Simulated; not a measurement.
# VSe2 (C2/m): equation of state

One table from this session's results is given with a row withheld; the runs are named, their logs left out.

Computed with an electronic-structure code (DFT PBE+U (U_eff = 3.2 eV on V 3d), scalar-relativistic, plane waves, PAW, unless a step's input says otherwise).

The runs add the D3(BJ) dispersion term to the functional named.

## The starting structure

Symmetry: C2/m, No. 12, monoclinic system. Conventional cell: a = 5.967 Å, b = 3.475 Å, c = 5.884 Å, α = 90.00°, β = 90.71°, γ = 90.00°. V (site symmetry 2/m) is surrounded by 6 Se at 2.52 to 2.55 Å. Se (site symmetry m) is surrounded by 3 V at 2.52 to 2.55 Å.

Cell or atoms stand a little off a more symmetric structure (P-3m1 at a tolerance of 0.3 Å), so results at this geometry aren't those of that ideal crystal.

As a file:

```
V Se
1.0
     3.47455    0.00000    0.00000
     0.00000    5.96682    0.03740
     0.00000    0.03631    5.88423
V Se
2 4
Cartesian
  0.0000 0.0000 0.0000
  1.7373 2.9834 0.0187
  0.0000 2.0170 1.5683
  1.7373 1.0027 4.3346
  1.7373 5.0004 1.5870
  3.4746 3.9861 4.3533
```

An earlier run at PBE+U (U_eff = 3.2 eV on V 3d) left this cell at 20.331 Å³/atom and 0.01 GPa (8×6×6 mesh). The large moments point both ways and cancel.

Volume factors to run: 0.980, 1.020, 0.960, 1.040.

Set-up of the first run:

Input file input.yaml:

```yaml
crystal:
  lattice:
    - [3.4512341998, 0.0, 0.0]
    - [0.0, 5.9267772725, 0.0371537982]
    - [0.0, 0.0360683906, 5.8447416942]
  atoms:
    - { symbol: V, position: [0.0, 0.0, 0.0], spin: 1.81 }
    - { symbol: Se, position: [0.0, 0.3364255166, 0.2643895147] }
    - { symbol: Se, position: [0.5, 0.1635752093, 0.7356102792] }
    - { symbol: V, position: [0.5, 0.5, 0.0], spin: -1.81 }
    - { symbol: Se, position: [0.5, 0.8364247907, 0.2643897208] }
    - { symbol: Se, position: [1.0, 0.6635744834, 0.7356104853] }
basis:
  ecutwfc: 420
  ecutrho_ratio: 4
kpoints:
  mp_grid: { grid: [8, 6, 6] }
hamiltonian:
  xc: pbe
  hubbard:
    sites:
      - { species: V, l: d, u_eff: 3.25, starting_ns: start.occupation_matrices }
    ns_hold: { iters: 6 }
  dispersion: d3bj
scf:
  occupations: { method: gaussian, width: 0.05 }
  lower_state_search: "off"
output:
  forces: true
  stress: true
  eigenvalues: true
  populations: true
magnetization:
  spin_polarized: true
relax:
  f_tol: 0.01
  max_steps: 40
  cell: { stress_tol: 0.1, fix: [volume] }
```

start.occupation_matrices holds the open shells' occupation matrices from the neighbouring geometry.

On the command line:

```sh
> dft run input.yaml --threads 4 --pin off --max-ram 10240MiB --backend cpu --events-out ev --progress --plain --runs-dir out
```

Steps of the session up to this table: At 0.980 of the relaxed volume; Scaling the volume by 1.020; At 0.960 of the relaxed volume; Volume × 1.040.

One table of the session follows, with a row left open; its other results are not shown here.

It belongs to the step «The fit». 

| volume (Å³/atom) | energy (meV/atom) | pressure (GPa) | moment of atom 1 (μB) |
| --- | --- | --- | --- |
| 19.518 | 4.55 | 1.94 | 1.63 |
| 19.925 | 1.09 | 0.90 | 1.64 |
| 20.331 | 0.00 | 0.01 | 1.65 |
| 20.738 | ? | ? | ? |
| 21.145 | 3.61 | -1.34 | 1.66 |

**Question.** Estimate the row for volume (Å³/atom) = 20.738.

Worked estimate for «energy (meV/atom)». A straight line through the neighbours (20.331, 0.00) and (21.145, 3.61) gives 0.00 + (3.61 − 0.00) × (20.738 − 20.331) / (21.145 − 20.331) = 1.80; a parabola fitted to 3 rows on both sides gives 0.84.

As computed: energy (meV/atom): 0.97; pressure (GPa): -0.75; moment of atom 1 (μB): 1.66. In «energy (meV/atom)» the line misses by +0.83 and the parabola by -0.13.

Limits of these values: Warnings in the runs' records: filled band counts differ across k points, symmetry narrowed by occupation matrices, stability check not made, anti translation declined.

Cost: 5 of the runs behind this (inputs of 6 atoms) needed 1.7 to 4.6 min of wall time each (median 3.2 min), on 4 threads of Arm Neoverse V1. The hosts were shared with other jobs. The program was a development build.
